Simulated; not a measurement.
TaAlO4 (Cmmm)

These are results of an electronic-structure code, DFT PBE, scalar-relativistic, plane waves, PAW, not measurements.

Plane waves to 420 eV, a k mesh through Γ of 6×6×10 on the computed 6-atom cell and Gaussian smearing (0.02 eV); no spin polarisation.

The structure is relaxed at this level of theory with its symmetry kept. Whether it is the stable form of this composition wasn't checked.

```cif
data_structure
_symmetry_space_group_name_H-M 'Cmmm'
_symmetry_Int_Tables_number 65
_cell_length_a 6.4365
_cell_length_b 6.5908
_cell_length_c 3.0021
_cell_angle_alpha 90.000
_cell_angle_beta 90.000
_cell_angle_gamma 90.000
_cell_volume 127.35
loop_
_atom_site_label
_atom_site_type_symbol
_atom_site_symmetry_multiplicity
_atom_site_Wyckoff_symbol
_atom_site_fract_x
_atom_site_fract_y
_atom_site_fract_z
_atom_site_occupancy
Ta1 Ta 2 a 0.00000 0.00000 0.00000 1
Al1 Al 2 c 0.50000 0.00000 0.50000 1
O1 O 4 g 0.69168 0.00000 0.00000 1
O2 O 4 j 0.50000 0.70012 0.50000 1
```

| Item | Value |
| --- | --- |
| Space group | Cmmm (No. 65) |
| Volume per atom | 10.61 Å³ |
| Formation energy from the elements' standard states (uncorrected) | -2.858 eV/atom |
| Kohn–Sham band gap | 1.93 eV, direct at Γ |
| Löwdin character of the top 1 eV of the valence band | O 2p 96 % |
| Löwdin character of the lowest 1 eV of the conduction band | Ta 5d 73 %, O 2p 19 % |
| Electron masses at the edge by Cartesian direction of the standard setting (m_e; degenerate bands sorted by energy; no spin-orbit coupling) | x: 2.2; y: 1.4; z: 0.42 |
| Hole masses at the edge by Cartesian direction of the standard setting (m_e; degenerate bands sorted by energy; no spin-orbit coupling) | x: 1.7; y: 1.4; z: 1.9 |
| Bulk modulus | 193 GPa |
| Its pressure derivative | 6.2 |
| Electronic dielectric constant xx, yy, zz of the standard setting (independent particles) | 5.2, 4.5, 5.4 |
| Bader charges (e) | Ta (1 in the cell) 2.93, Al (1 in the cell) 2.55, O (2 in the cell) -1.45, O (2 in the cell) -1.30 |

Spin-orbit coupling is left out, which matters for the bands of heavy elements.

Cost: 15 of the runs behind this needed 1.9 s to 2 min of wall time each (median 40 s), on one thread of Arm Neoverse V1 (where recorded). Of these: PBE fixed-volume relaxation (7 runs), 37 to 71 s each; PBE cell relaxation, 65 s; PBE single point, 86 s. This isn't a like-for-like benchmark. Some hosts were shared with other jobs. The program was a development build.
